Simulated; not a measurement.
Input and command of a plane-wave DFT calculation:

```yaml
crystal:
  lattice:
    - [0.0, 3.095, 3.095]
    - [3.095, 0.0, 3.095]
    - [3.095, 3.095, 0.0]
  atoms:
    - { symbol: "Y", position: [0.5, 0.5, 0.5199909025] }
    - { symbol: Sb, position: [0.0, 0.0, 0.0] }
basis:
  ecutwfc: 420
kpoints:
  mp_grid: { grid: [14, 14, 14] }
hamiltonian:
  xc: pbesol
scf:
  occupations: { method: gaussian, width: 0.15 }
output:
  forces: true
  stress: true
  eigenvalues: true
```

```bash
dft run input.yaml --threads 1 --pin off --max-ram 2560MiB --backend cpu --events-out ev --progress --plain --runs-dir out
```

Processor: Arm Neoverse V2, 1 thread, on a host shared with other jobs.

Task: How long does it run, and how much memory does it take?

Result: About 32 s on 1 thread of Arm Neoverse V2 (shared host), peak memory 0.68 GiB. It solves 17 bands at 428 k points (the mesh reduced by symmetry) with about 1139 plane waves, in 7 SCF iterations.
